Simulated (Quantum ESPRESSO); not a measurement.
YAs under changes of volume

One of the cells (24.515 Å³/atom); the others are scaled copies at fixed shape and fractional positions:

```
Y As
1.0
     0.00000    2.90500    2.90500
     2.90500    0.00000    2.90500
     2.90500    2.90500    0.00000
Y As
1 1
Direct
  0.50000 0.50000 0.50000
  0.00000 0.00000 0.00000
```

```yaml
Program: Quantum ESPRESSO 7.5
Functional: PBE
Potentials_or_basis: PseudoDojo 0.4 FR PBE standard
Cutoff: 1143 eV
Density_cutoff: 4572 eV
k_mesh: 7 × 7 × 7
Occupations: fermi-dirac, width 0.05 eV
Spin: spin-orbit coupling, no magnetisation
```

```tsv
volume (Å³/atom)	energy over the lowest point (meV/atom)	pressure (GPa)
23.044	?	?
23.535	14.69	4.2
24.025	4.64	2.4
24.515	0.00	0.7
25.006	0.25	-0.8
25.496	4.91	-2.2
25.986	13.56	-3.4
```

Question: What does the run at 23.044 Å³/atom give?

Answer: Energy over the lowest point 30.69 meV/atom; pressure 6.2 GPa.

Worked out: A Birch-Murnaghan fit of order 3 (a polynomial in V^(-2/3)) to the other rows has its minimum at 24.73 Å³/atom with B0 = V·E''(V) = 77 GPa and B' = 4.1. It gives 30.77 meV/atom at 23.044 Å³/atom, against the run's 30.69, and -dE/dV = 6.3 GPa, against 6.2.

Energies are extrapolated to zero smearing.

Time and hardware: 7 timed runs behind this (PBE single point with spin-orbit coupling; inputs of 2 atoms) took 2.3 to 2.6 min of wall time each (median 2.4 min), on one thread of Intel Xeon Platinum 8259CL (Skylake/Cascade Lake). Launch command: `OMP_NUM_THREADS=1 pw.x -in pw.in > pw.out`. The hosts were shared with other jobs, which can slow a run.
